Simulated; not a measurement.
# Ba2N: response to strain

Aim: deform Ba2N (equal xx and yy strain of -1 %) and compute stress, forces and field gradients with LAPW, PAW and all-electron datasets made for the crystal.

Computed with an electronic-structure code (DFT LDA, scalar-relativistic, unless a step's input says otherwise).

### 1 The structure to begin with

It takes space group R-3m (No. 166, trigonal). The conventional cell has a = 3.991 Å, b = 3.991 Å, c = 22.079 Å, α = 90.00°, β = 90.00°, γ = 120.00°. Around Ba (site symmetry 3m) lie 3 N at 2.73 Å. Around N (site symmetry -3m) lie 6 Ba at 2.73 Å.

Structure file:

```cif
data_structure
_symmetry_space_group_name_H-M 'P 1'
_symmetry_Int_Tables_number 1
_cell_length_a 7.7119
_cell_length_b 7.7119
_cell_length_c 7.7119
_cell_angle_alpha 29.991
_cell_angle_beta 29.991
_cell_angle_gamma 29.991
_cell_volume 101.51
loop_
_atom_site_label
_atom_site_type_symbol
_atom_site_fract_x
_atom_site_fract_y
_atom_site_fract_z
_atom_site_occupancy
Ba1 Ba 0.26690 0.26690 0.26690 1
Ba2 Ba 0.73310 0.73310 0.73310 1
N1 N 0.00000 0.00000 0.00000 1
```

Atoms are numbered in the order of the input: Ba1, Ba2, N3.

### 2 The deformed structure

Space group R-3m before, R-3m after.

### 3 All-electron LAPW

File input.yaml:

```yaml
crystal:
  lattice:
    - [1.9754451038, 1.1405237625, 7.35967]
    - [-1.9754451038, 1.1405237625, 7.35967]
    - [0.0, -2.2810475248, 7.35967]
  atoms:
    - { symbol: Ba, position: [0.2669, 0.2669, 0.2669] }
    - { symbol: Ba, position: [0.7331, 0.7331, 0.7331] }
    - { symbol: "N", position: [0.0, 0.0, 0.0] }
kpoints:
  mp_grid: { grid: [9, 9, 9] }
  band_path:
    path:
      - [0.0, 0.0, 0.0]
      - [0.5, 0.5, 0.5]
      - [0.8173229867, 0.1826770133, 0.5]
      - [0.5, -0.1826770133, 0.1826770133]
      - [0.5, 0.0, 0.0]
      - [0.0, 0.0, 0.0]
      - [0.3413385066, -0.3413385066, 0.0]
      - [0.6586614934, 0.0, 0.3413385066]
      - [0.5, 0.0, 0.5]
    npoints: 5
scf:
  occupations: { method: fermi_dirac, width: 0.02 }
hamiltonian:
  xc: lda
  pseudopotentials: { kind: all_electron, lapw: { basis_error: 0.001 } }
output:
  forces: true
  stress: true
  eigenvalues: true
```

On the command line:

```bash
dft run input.yaml --threads 1 --pin off --max-ram 4096MiB --backend cpu --events-out ev --progress --plain --runs-dir out
```

Output, shortened:

```text
LAPW: plane waves up to 7.180 Å⁻¹, error target 1.0e-3 eV per atom; small_component_spin mean_spin; N in spheres of 1.257 Å, 5 of its electrons in bands, Dirac shells []; Ba in spheres of 1.455 Å, 28 of its electrons in bands, Dirac shells []
[...]
Pseudopotentials: kind: all_electron
Pseudopotential: Ba, LAPW, valence charge 28, Koelling and Harmon's equation, gaussian nucleus
Pseudopotential: N, LAPW, valence charge 5, Koelling and Harmon's equation, gaussian nucleus
Functional definition: SPW92
[...]
Crystal: 3 atoms, lattice volume = 99.490 Å³
Basis set: ecut = 196.42119806479442 eV, 611 PW (Γ), FFT grids on a1−a3, a2−a3, a3, exchange–correlation at level 2
Bands: 37, of which v1, the nominal top of the filled ones, is band 31 counted from 1 (30 counted from 0)
Symmetry: 12 space group operations
Space group: R-3m (ITA 166), of the structure as read, at distance tolerance 4.6e-5 Å
k-points: 85 of 729
[...]
SCF iter   1: F=—  HF=-443892.931236 eV  |F-HF|=—  |Δ(HF+E_count)|=         —  Δρ=6.51e-2  dr2=1.89e1  ethr=3.11e-2  ⟨swp⟩=2.0  Hψ=20559  notcnv=0
[...]
the basis was enlarged: its passes take 5.6 MiB over the memory plan, 1 of 1 planned eigensolver slots
[...]
SCF iter  12: F=-443886.746494 eV  HF=-443886.746494 eV  |F-HF|=1.22e-9  |Δ(HF+E_count)|=   6.64e-8  Δρ=9.82e-7  dr2=2.11e-9  ethr=5.93e-10  ⟨swp⟩=3.0  Hψ=10398  notcnv=0
[...]
NSCF: frozen V_eff on 41 k-points
SCF converged after 12 iterations
Free energy (F): -443886.746494 eV
[...]
E sigma→0 (E₀):  -443886.745034 eV
Entropy (-TS):   -0.002921 eV (-0.974 meV/atom)
Fermi energy:    10.426857 eV
[...]
--- Forces (eV/Å), atoms counted from 1 ---
  atom   1  Ba     0.00000000     0.00000000     0.14739098
  atom   2  Ba     0.00000000    -0.00000000    -0.14739098
  atom   3  N     -0.00000000     0.00000000    -0.00000000
[...]
--- Stress (GPa, compression-positive) ---
       -1.656236       0.000000       0.000000
        0.000000      -1.656236       0.000000
        0.000000       0.000000      -0.631678
  P = ⅓ Tr σ = -1.3147 GPa (-13.147 kbar)
--- Band table (eV; the first three rows and the last of 85) ---
[...]
```

Wall time 63 s (1 thread of Arm Neoverse V2, shared host); peak memory 0.56 GiB.

In short: pressure -1.31 GPa; no gap; largest force 0.147 eV/Å.

### 4 PAW with frozen cores

File input.yaml:

```yaml
crystal:
  lattice:
    - [1.9754451038, 1.1405237625, 7.35967]
    - [-1.9754451038, 1.1405237625, 7.35967]
    - [0.0, -2.2810475248, 7.35967]
  atoms:
    - { symbol: Ba, position: [0.2669, 0.2669, 0.2669] }
    - { symbol: Ba, position: [0.7331, 0.7331, 0.7331] }
    - { symbol: "N", position: [0.0, 0.0, 0.0] }
kpoints:
  mp_grid: { grid: [9, 9, 9] }
scf:
  occupations: { method: fermi_dirac, width: 0.02 }
hamiltonian:
  xc: lda
  pseudopotentials: { kind: paw }
output:
  forces: true
  stress: true
  eigenvalues: true
  efg: { contact_densities: true }
```

On the command line:

```bash
dft run input.yaml --threads 1 --pin off --max-ram 4096MiB --backend cpu --events-out ev --progress --plain --runs-dir out
```

Output:

```text
basis.fft_grid_basis auto: the FFT boxes are laid along the combinations [[1, 0, -1], [0, 1, -1], [0, 0, 1]] of the cell's own vectors, 3.951, 3.951 and 7.705 Å long. The dense box has 27×27×54 points. Along the cell's own vectors, as sized, it would have 54×54×54, 4.00 times as many. Of the 12 symmetry operations that the crystal satisfies within crystal.symmetry.tolerance (time reversal apart; of a slab, those that keep its plane) the dense box along the cell's own vectors carries 12, and the one as laid loses 8 of those. basis.fft_grid_basis: typed keeps the cell's own vectors: state it where this run's energies or levels are differenced outside the engine with another run's, or held beside a run that keeps those vectors.
Ba: output.efg is read without spin–orbit coupling, which moves field gradients at and beside such atoms by some per cent and up to a factor of two; PAW files take it under magnetization.noncollinear and magnetization.spin_orbit
Engine: dft
Pseudopotentials: kind: paw
Pseudopotential: Ba, paw, valence charge 10, recommended cutoff 420 eV (normal)
Pseudopotential: N, paw, valence charge 5, recommended cutoff 420 eV (normal)
[... 1 set-up line as earlier in the session ...]
  exchange = slater_x
  correlation = pw_c
Crystal: 3 atoms, lattice volume = 99.490 Å³
Basis set: ecut = 420 eV, 1975 PW (Γ), FFT grids on a1−a3, a2−a3, a3
Bands: 17, of which v1, the nominal top of the filled ones, is band 13 counted from 1 (12 counted from 0)
[... 2 set-up lines as earlier in the session ...]
k-points: 85 of 729
Non-local potential: Ba, projectors of the file, l = 0: 3, l = 1: 2, l = 2: 2, l = 3: 2
Non-local potential: N, projectors of the file, l = 0: 2, l = 1: 2, l = 2: 1
PAW form: soft (Blöchl's): semilocal exchange-correlation on the pseudo side does not see the compensation charge
PAW frozen core: Ba, regenerated for the run's functional, and the local potential with it (the file was generated under x = pbe(κ = 0.804, μ = 0.2195149727645171), c = pbe(β = 0.06672455060314922))
PAW frozen core: N, regenerated for the run's functional, and the local potential with it (the file was generated under x = pbe(κ = 0.804, μ = 0.2195149727645171), c = pbe(β = 0.06672455060314922))
PAW one-centre angular grid: Ba, 194 points (default); XC on 64 Gauss nodes
PAW one-centre angular grid: N, 110 points (default); XC on 64 Gauss nodes
Initial density: superposition of atomic densities (neutral atoms: chi_scale 0, normalization atom), corrected by the library's trained network
Initial wavefunctions: pseudopotential atomic-orbital guess
Functional: x = slater, c = lda
SCF iter   1: F=—  HF=-11934.760468 eV  |F-HF|=—  |Δ(HF+E_count)|=         —  Δρ=1.20e-2  dr2=2.42e-1  ethr=1.77e-3  ⟨swp⟩=7.9  Hψ=9430  notcnv=0
preconditioner: auto → Kerker (q_TF=auto, 2.167 Å⁻¹)  [metal: Δε(μ)=0.012 eV  Ē_g=10.905 eV  σ=0.020 eV  W_gap=0.14  n_scr=22 (ndim 8)  ℏωp=17.1 eV  f_vac=0.000  D(μ)=2.68/eV (n_scr^D=22)]
SCF iter   2: F=—  HF=-11934.727088 eV  |F-HF|=—  |Δ(HF+E_count)|=   3.34e-2  Δρ=6.18e-3  dr2=2.89e-2  ethr=9.67e-4  ⟨swp⟩=2.6  Hψ=2876  notcnv=0  defer=6
SCF iter   3: F=—  HF=-11934.721746 eV  |F-HF|=—  |Δ(HF+E_count)|=   5.34e-3  Δρ=1.78e-3  dr2=3.05e-3  ethr=1.16e-4  ⟨swp⟩=2.3  Hψ=2158  notcnv=0  defer=6
SCF iter   4: F=—  HF=-11934.721216 eV  |F-HF|=—  |Δ(HF+E_count)|=   5.31e-4  Δρ=3.37e-4  dr2=2.42e-4  ethr=1.22e-5  ⟨swp⟩=2.9  Hψ=2357  notcnv=0  defer=6
SCF iter   5: F=—  HF=-11934.721216 eV  |F-HF|=—  |Δ(HF+E_count)|=   9.14e-7  Δρ=9.42e-5  dr2=1.50e-5  ethr=9.67e-7  ⟨swp⟩=2.0  Hψ=1696  notcnv=0  defer=6
SCF iter   6: F=—  HF=-11934.721219 eV  |F-HF|=—  |Δ(HF+E_count)|=   2.27e-6  Δρ=2.46e-5  dr2=1.94e-6  ethr=6.02e-8  ⟨swp⟩=1.7  Hψ=1570  notcnv=0  defer=6
SCF iter   7: F=—  HF=-11934.721219 eV  |F-HF|=—  |Δ(HF+E_count)|=   1.79e-7  Δρ=5.25e-6  dr2=1.28e-7  ethr=7.78e-9  ⟨swp⟩=2.3  Hψ=1812  notcnv=0  defer=6
SCF iter   8: F=-11934.721218 eV  HF=-11934.721219 eV  |F-HF|=7.13e-9  |Δ(HF+E_count)|=   2.15e-8  Δρ=1.82e-6  dr2=1.09e-8  ethr=4.00e-10  ⟨swp⟩=4.6  Hψ=5510  notcnv=0
SCF 1 converged in 8 iterations: F = -11934.721218 eV  dr2 = 1.09e-8
SCF converged after 8 iterations
Free energy (F): -11934.721218 eV
Harris-Foulkes:  -11934.721219 eV  (|F-HF|=7.13e-9)
Internal energy: -11934.718303 eV  (E = F + TS)
E sigma→0 (E₀):  -11934.719761 eV
Entropy (-TS):   -0.002916 eV (-0.972 meV/atom)
Fermi energy:    8.082641 eV
--- Per-component energies (eV) ---
  E_band       = -104.054302
  E_kinetic    = 466.748202
  E_local      = -1194.941955  (includes V_loc(G=0)·N_el)
  E_nonlocal   = 168.130357
  E_hartree    = 450.494187
  E_xc         = -393.692885
  E_vxc        = -348.367988  (∫ρ·V_xc dr)
  E_paw        = -10232.964793  (= ΣΔE_a)
  E_vpaw       = -96.608162  (= ΣTr[D̂ρ^β])
  E_aug_tail   = 0.000081  (compensation charges beyond the density's cutoff)
  E_ewald      = -1199.136571
  E_core_change = 0.645075  (= ΣΔE_core)
  E_smearing   = -0.002916  (= −TS)
  E_closure    = 0.000000  (closes the sum)
  Σ components = -11934.721218   (vs F -11934.721218, Δ=0.00e0)
--- Forces (eV/Å), atoms counted from 1 ---
  atom   1  Ba    -0.00000000     0.00000000     0.14858933
  atom   2  Ba     0.00000000    -0.00000000    -0.14858933
  atom   3  N     -0.00000000     0.00000000    -0.00000000
  max |Σ_I F_I| component: 1.16e-18 eV/Å
--- Stress (GPa, compression-positive) ---
       -1.663433       0.000000       0.000000
        0.000000      -1.663433       0.000000
        0.000000       0.000000      -0.640367
  P = ⅓ Tr σ = -1.3224 GPa (-13.224 kbar)
--- PAW observables at the nuclei: V_zz in 10²¹ V/m², potentials from the cell's mean, atoms counted from 1 ---
  atom   1  Ba V_zz =    -6.423021   η = 0.0000   by run symmetry: allowed
            electrostatic potential = -9623.138433 V   contact ρ = 2057523.138586 e/Å³
  atom   2  Ba V_zz =    -6.423021   η = 0.0000   by run symmetry: allowed
            electrostatic potential = -9623.138433 V   contact ρ = 2057523.138586 e/Å³
  atom   3  N  V_zz =    +0.220143   η = 0.0000   by run symmetry: allowed
            electrostatic potential = -516.732856 V   contact ρ = 1393.796814 e/Å³
--- Band table (eV; the first three rows and the last of 85) ---
  k-point 0: bands = ["-20.0266", "-19.8233", "-6.5661", "-4.6900", "-4.6900", "-4.6257", "-4.5602", "-4.5602", "-2.8052", "5.1255", "5.9572", "5.9572", "6.5930", "9.7507", "10.0054", "10.5203", "10.5203"]
  k-point 1: bands = ["-20.0052", "-19.8129", "-6.5422", "-4.9069", "-4.7483", "-4.7358", "-4.5960", "-4.5695", "-2.7169", "5.3452", "5.7324", "6.0239", "7.0723", "9.5102", "9.9367", "10.3701", "10.7033"]
  k-point 2: bands = ["-19.9488", "-19.7880", "-6.5247", "-5.3243", "-5.0168", "-4.8731", "-4.6161", "-4.6121", "-2.6424", "5.5301", "6.0067", "6.1677", "7.6003", "8.9308", "9.9065", "10.4543", "10.9001"]
  k-point 84: bands = ["-20.0004", "-19.8181", "-6.4928", "-4.9375", "-4.7471", "-4.7377", "-4.6644", "-4.5708", "-2.6726", "5.2676", "5.9182", "6.0268", "7.3958", "8.8589", "9.4890", "10.8088", "10.8434"]
```

It took 8.8 s on 1 thread of Arm Neoverse V2, shared host; peak memory 0.45 GiB.

This run gives: pressure -1.32 GPa; no gap; largest force 0.149 eV/Å; Vzz Ba1 -6.42 (η = 0.00), N3 0.22 (η = 0.00) (10²¹ V/m²).

(Part 1 of 2 ends here.)
